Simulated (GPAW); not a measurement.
GaN:

```
Ga N
1.0
     3.18000    0.00000    0.00000
    -1.59000    2.75396    0.00000
     0.00000    0.00000    5.16600
Ga N
2 2
Direct
  0.66667 0.33333 0.50000
  0.33333 0.66667 0.00000
  0.66667 0.33333 0.87500
  0.33333 0.66667 0.37500
```

```yaml
Program: GPAW 26.7.0
Task: relaxation of cell and atoms
Functional: PBEsol
Potentials_or_basis: PAW data sets generated in the run's folder for this functional
Cutoff: 800 eV
Basis: pw
k_mesh: 7 × 7 × 4
Occupations: fermi-dirac, width 0.05 eV
Spin: no spin polarisation
```

At the start: pressure 9.3 GPa; volume 11.31 Å³/atom.

Problem. How do energy, volume and symmetry change on relaxing?

Solution. Over 6 steps the energy falls by 15.8 meV/atom and the volume is 11.80 Å³/atom (+4.3 %); space group P6_3mc (No. 186, to 0.05 Å).

The path:
```tsv
step	energy change (eV)	largest force (eV/Å)	pressure (GPa)	volume (Å³)
1	0.0000	0.1775	9.30	45.24
2	-0.0198	0.0843	7.61	45.56
3	-0.0604	0.1147	1.16	46.91
4	-0.0624	0.0822	0.30	47.11
5	-0.0634	0.0246	-0.09	47.20
6	-0.0634	0.0028	-0.05	47.19
```

Final structure:
```
Ga N
1.0
     3.22380    0.00000    0.00000
    -1.61190    2.79189    0.00000
     0.00000    0.00000    5.24262
Ga N
2 2
Direct
  0.66667 0.33333 0.49899
  0.33333 0.66667 0.99899
  0.66667 0.33333 0.87601
  0.33333 0.66667 0.37600
```

Caveat: the data sets keep Ga 3d, Li 1s and Be 1s frozen, and some such compounds lay over 1.5 % in volume off other programs; the real-space grid changes only in steps as the cell moves.

The PBEsol cell relaxation behind this (4 atoms in its input) took 2.2 min on one thread of Arm Neoverse V2. The host was shared with other jobs, which can slow a run.
